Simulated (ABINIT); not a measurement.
Runs of ABINIT 10.8.3 (patched build) on HgS. The structure is cubic, space group Fm-3m (No. 225). The conventional cell has a = 5.582 Å, b = 5.582 Å, c = 5.582 Å, α = 90.00°, β = 90.00°, γ = 90.00°. Hg (site symmetry m-3m) has 6 S at 2.79 Å as nearest neighbours. S (site symmetry m-3m) is surrounded by 6 Hg at 2.79 Å. Measurements of this composition are mostly on another form, of space group No. 152.

```csv
task,level,potentials or basis,k mesh,cutoff (eV),fine-grid cutoff,dispersion computed by,gap on the mesh (eV),pressure (GPa)
band structure,SCAN,JTH PAW PBE v2.0,8 × 8 × 8,653,1251.72 eV,-,none,(a)
band structure,HCTH407,JTH PAW PBE v2.0,8 × 8 × 8,544,1088.46 eV,-,none,2.6
band structure,PBEsol,PseudoDojo NC SR PBEsol v0.4 stringent,8 × 8 × 8,1197,-,-,none,-5.0
single point,PBEsol,JTH PAW PBE v2.0,10 × 10 × 10,544,1088.46 eV,-,none,-4.6
```

Alike in all rows: no spin polarisation; cell as given; smearing fermi-dirac 0.05 eV.

Question: Fill in the values left out.

Answer: (a) -3.1.

Caveats: the PAW data sets were made with another functional, which shifts forces and pressure a little (some runs); spin-orbit coupling is left out, which moves the levels of the heavy elements (some runs).

A k mesh can miss the band edges, and the runs leave out spin-orbit coupling on Hg.

A gap of «none» marks a metal or a gap under the smearing width.

The runs don't all hold the same shells in valence.

Runs at the PBE level aren't shown here.

Wall times with 2 atoms in the input: PBEsol single point, 53 s; HCTH407 band structure, 3 min; PBEsol band structure, 5.5 min; SCAN band structure, 8.9 min. They ran on one thread of Arm Neoverse V1. Launch command: `abinit run.abi > log 2>&1`. Each time covers all that its run computed. The hosts were shared, so the times are rough.
